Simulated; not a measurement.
Crystal: Be.

```
Be
1.0
     2.28530    0.00000    0.00000
    -1.14265    1.97913    0.00000
     0.00000    0.00000    3.58420
Be
2
Cartesian
  1.1427 0.6597 2.6882
  0.0000 1.3194 0.8961
```

Base run:

| Property | Result |
| --- | --- |
| Program | unnamed code |
| Functional | LDA |
| Potentials or basis | all-electron LAPW, scalar-relativistic |
| Cutoff | 141 eV |
| Density cutoff | 563 eV |
| Basis error allowed | 0.001 eV/atom |
| k mesh | 13 × 13 × 8 |
| Occupations | fermi-dirac, width 0.05 eV |
| Spin | no spin polarisation |

Its results: pressure -8.3 GPa.

Problem. After a change of settings the same cell gave: pressure -10.4 GPa. Which change was it?
A. occupations from fermi-dirac, width 0.05 eV to gaussian, width 0.1 eV; dispersion from none to D4
B. functional from LDA to PBEsol; potentials or basis from all-electron LAPW, scalar-relativistic to all-electron LAPW, non-relativistic
C. functional from LDA to r2SCAN
D. functional from LDA to RPBE; occupations from fermi-dirac, width 0.05 eV to gaussian, width 0.02 eV

Solution. A.

Caveats: pairwise dispersion overbinds metals, which lowers pressure and volume (some runs).

Not every run made on this cell is shown here.

Run times: 10 timed runs behind this (inputs of 2 atoms) took 1.9 to 23 s of wall time each (median 3.2 s), on one thread of various Arm Neoverse and Intel Xeon processors. For example: LDA band structure, 1.9 s; PBEsol band structure (3 runs), 2 to 23 s each. This isn't a like-for-like benchmark. The hosts were shared with other jobs. The program was a development build.
